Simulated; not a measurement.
Single points with PBE0, PAW, spin-restricted, at the geometries given.

**Question.** Rank them by pressure, from most stretched to most compressed.
A.
PdAu2 (420 eV, 3×3×3 mesh on the cell that ran, as a rule the primitive one, cold 0.0807 eV)
```cif
data_structure
_symmetry_space_group_name_H-M 'I4/mcm'
_symmetry_Int_Tables_number 140
_cell_length_a 6.3551
_cell_length_b 6.3551
_cell_length_c 5.1637
_cell_angle_alpha 90.000
_cell_angle_beta 90.000
_cell_angle_gamma 90.000
_cell_volume 208.55
loop_
_atom_site_label
_atom_site_type_symbol
_atom_site_symmetry_multiplicity
_atom_site_Wyckoff_symbol
_atom_site_fract_x
_atom_site_fract_y
_atom_site_fract_z
_atom_site_occupancy
Au1 Au 8 h 0.66350 0.16350 0.50000 1
Pd1 Pd 4 a 0.00000 0.00000 0.25000 1
```
B.
Li2S (420 eV, 3×3×3 mesh on the cell that ran, as a rule the primitive one, methfessel-paxton 0.0845 eV)
Space group Fm-3m (No. 225). a = 5.643 Å, b = 5.643 Å, c = 5.643 Å, α = 90.00°, β = 90.00°, γ = 90.00°
| atom | site | symmetry | x | y | z |
| --- | --- | --- | --- | --- | --- |
| S | 4a | m-3m | 0.0000 | 0.0000 | 0.0000 |
| Li | 8c | -43m | 0.2500 | 0.7500 | 0.7500 |
C.
LuGe2 (420 eV, 4×4×4 mesh on the cell that ran, as a rule the primitive one, gaussian 0.0878 eV)
```cif
data_structure
_symmetry_space_group_name_H-M 'I4/mmm'
_symmetry_Int_Tables_number 139
_cell_length_a 3.2584
_cell_length_b 3.2584
_cell_length_c 11.5349
_cell_angle_alpha 90.000
_cell_angle_beta 90.000
_cell_angle_gamma 90.000
_cell_volume 122.46
loop_
_atom_site_label
_atom_site_type_symbol
_atom_site_symmetry_multiplicity
_atom_site_Wyckoff_symbol
_atom_site_fract_x
_atom_site_fract_y
_atom_site_fract_z
_atom_site_occupancy
Lu1 Lu 2 a 0.00000 0.00000 0.00000 1
Ge1 Ge 4 e 0.50000 0.50000 0.83300 1
```

**Answer.** C (-0.3 GPa), B (1.0 GPa), A (4.2 GPa).

Origins: Li2S, a database entry at a rescaled volume; PdAu2, a known structure type with other elements, at an estimated volume; LuGe2, a known structure type with other elements, at an estimated volume. Caveats for one or more cells: the exchange threshold is loose for a stress; the SCF threshold is loose for a stress; hybrid functional on a coarse k mesh.

Run times: 3 timed runs behind this (inputs of 3 to 6 atoms) took 11 to 55 s of wall time each, on 2 threads (processor not recorded). The program was a development build.
